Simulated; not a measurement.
Gradients around a point defect in AlN with oxygen replacing N

Defect: oxygen replacing N, cell charge +1, 48 atoms; a supercell of AlN (wurtzite type, P6_3mc) built from an entry of the Crystallography Open Database (COD), with the ions relaxed around the defect (PBE).

```yaml
crystal:
  lattice:
    - [9.33900, 0.00000, 0.00000]
    - [-3.11300, 5.39187, 0.00000]
    - [0.00000, 0.00000, 9.96200]
  atoms:
    - { symbol: Al, position: [0.11100, 0.33327, 0.99057] }
    - { symbol: Al, position: [0.11101, 0.33329, 0.50249] }
    - { symbol: Al, position: [0.10982, 0.83233, 0.99841] }
    - { symbol: Al, position: [0.11024, 0.83265, 0.50025] }
    - { symbol: Al, position: [0.44560, 0.33439, 0.99851] }
    - { symbol: Al, position: [0.44509, 0.33424, 0.49990] }
    - { symbol: Al, position: [0.44563, 0.83402, 0.99866] }
    - { symbol: Al, position: [0.44486, 0.83323, 0.49996] }
    - { symbol: Al, position: [0.77728, 0.33403, 0.99839] }
    - { symbol: Al, position: [0.77747, 0.33341, 0.50010] }
    - { symbol: Al, position: [0.77737, 0.83197, 0.99846] }
    - { symbol: Al, position: [0.77793, 0.83316, 0.50028] }
    - { symbol: Al, position: [0.22592, 0.16203, 0.25108] }
    - { symbol: Al, position: [0.22286, 0.16640, 0.74973] }
    - { symbol: Al, position: [0.22588, 0.67678, 0.25112] }
    - { symbol: Al, position: [0.22282, 0.66786, 0.74978] }
    - { symbol: Al, position: [0.55575, 0.16685, 0.24959] }
    - { symbol: Al, position: [0.55548, 0.16656, 0.74919] }
    - { symbol: Al, position: [0.55629, 0.66715, 0.25021] }
    - { symbol: Al, position: [0.55551, 0.66667, 0.74914] }
    - { symbol: Al, position: [0.88148, 0.16114, 0.25134] }
    - { symbol: Al, position: [0.88793, 0.16597, 0.74982] }
    - { symbol: Al, position: [0.88786, 0.66590, 0.25095] }
    - { symbol: Al, position: [0.88869, 0.66650, 0.74907] }
    - { symbol: O, position: [0.11108, 0.33332, 0.18914] }
    - { symbol: N, position: [0.11112, 0.33334, 0.69271] }
    - { symbol: N, position: [0.11013, 0.83256, 0.19013] }
    - { symbol: N, position: [0.11168, 0.83376, 0.69088] }
    - { symbol: N, position: [0.44376, 0.33418, 0.19001] }
    - { symbol: N, position: [0.44408, 0.33303, 0.69058] }
    - { symbol: N, position: [0.44354, 0.83124, 0.19010] }
    - { symbol: N, position: [0.44394, 0.83299, 0.69063] }
    - { symbol: N, position: [0.77910, 0.33408, 0.18996] }
    - { symbol: N, position: [0.77783, 0.33286, 0.69067] }
    - { symbol: N, position: [0.77952, 0.83492, 0.18999] }
    - { symbol: N, position: [0.77798, 0.83400, 0.69076] }
    - { symbol: N, position: [0.22121, 0.16763, 0.43899] }
    - { symbol: N, position: [0.22203, 0.16671, 0.94264] }
    - { symbol: N, position: [0.22111, 0.66411, 0.43902] }
    - { symbol: N, position: [0.22206, 0.66634, 0.94266] }
    - { symbol: N, position: [0.55521, 0.16619, 0.43993] }
    - { symbol: N, position: [0.55541, 0.16649, 0.94065] }
    - { symbol: N, position: [0.55608, 0.66728, 0.44037] }
    - { symbol: N, position: [0.55572, 0.66685, 0.94043] }
    - { symbol: N, position: [0.89082, 0.16822, 0.43918] }
    - { symbol: N, position: [0.88924, 0.16698, 0.94247] }
    - { symbol: N, position: [0.88878, 0.66650, 0.44083] }
    - { symbol: N, position: [0.88884, 0.66659, 0.94028] }
```

Atom numbers follow the list; atoms alike are taken as one site, whose name carries the number of the first.

The defect sits at fractional position (0.1111, 0.3333, 0.1891).

Computed with an electronic-structure code: DFT, PBE, plane waves and PAW, scalar-relativistic, 420 eV cutoff, Γ-centred 3×4×2 k-points, Fermi–Dirac smearing 0.01 eV, cell charge +1.

V_zz is the principal component of the electric field gradient with the largest magnitude, η = (V_xx − V_yy)/V_zz and C_Q = eQV_zz/h.

Moments used: Q(17O) = -25.58 mb; Q(27Al) = 146.6 mb; Q(14N) = 20.44 mb.

The last gradient column comes from a run on the pure host: its own cell of 4 atoms at the same lattice, PBE, 12×12×7 k-points, ions relaxed with PBE. Small differences can come from the two k-meshes. Its pressure is 4 GPa.

(1) What gradients do the nuclei at and around the defect feel?

## Answers

(1) The run is not spin-polarised.

| site | atoms alike | distance (Å) | to the next image (Å) | V_zz (10²¹ V/m²) | η | C_Q (MHz) | V_zz (η) in the pure host |
| --- | --- | --- | --- | --- | --- | --- | --- |
| O | 1 | 0.00 | 6.23 | -0.53 | 0.48 | 0.330 | N -0.017 (0.00) |
| Al15 | 1 | 1.95 | 4.76 | 3.89 | 0.16 | 13.8 | 0.48 (0.00) |
| Al13 | 1 | 1.95 | 4.76 | 3.88 | 0.15 | 13.8 | 0.48 (0.00) |
| Al21 | 1 | 1.96 | 6.45 | 4.13 | 0.15 | 14.6 | 0.48 (0.00) |
| Al1 | 1 | 1.98 | 6.53 | 5.02 | 0.01 | 17.8 | 0.48 (0.00) |
| N40 | 1 | 3.04 | 5.35 | 0.40 | 0.18 | 0.200 | -0.017 (0.00) |
| N38 | 1 | 3.04 | 5.35 | 0.41 | 0.18 | 0.202 | -0.017 (0.00) |
| N46 | 1 | 3.04 | 6.93 | 0.38 | 0.10 | 0.190 | -0.017 (0.00) |
| N39 | 1 | 3.06 | 5.38 | 0.41 | 0.34 | 0.202 | -0.017 (0.00) |
| N30 | 1 | 5.86 | 5.88 | 0.12 | 0.58 | 0.058 | -0.017 (0.00) |
| Al18 | 1 | 6.47 | 6.47 | 0.62 | 0.08 | 2.18 | 0.48 (0.00) |

The nearest sites are listed, then the nearest (where missing) and the farthest of each element: 11 of 48 sites, with |V_zz| up to 0.99 on the others.

Against the pure host, among the host's own atoms, the gradient tensor moves most on Al1 at 1.98 Å, by 4.54 along its most changed direction (V_zz from 0.48 to 5.02); on Al18, the farthest listed (6.47 Å), it moves by 0.13. On Al15, Al13 and Al21 the largest value lies along another axis than in the host, so the two V_zz can't be compared directly.

The impurity has 4 Al at 1.95–1.98 Å; also 1 Al at 3.12 Å.

The defect repeats with the cell of 48 atoms, so it feels its images. N30 and Al18 lie about as near to a second image as to the first, so V_zz and η there (zeros too) aren't those beside a lone defect. The shape of the repeated cell lowers the symmetry of the defect's site from 3m to 1, so η and the spread among like neighbours partly reflect the cell. A uniform background compensates the cell's charge. The cell keeps the host's lattice, and with the defect in it the PBE pressure is 5 GPa (in a charged cell this depends on the convention for the mean potential).

Run times: of two timed runs behind this (inputs of 4 to 48 atoms), the shorter needed 25 s of wall time and the longer 8.4 min, on one thread of Arm Neoverse N1 or Arm Neoverse V1. Launch command: `dft run input.yaml --threads 1 --pin off --max-ram 3072MiB --backend cpu --events-out ev --progress --plain --runs-dir out`. The machines were shared, and the program was a development build.
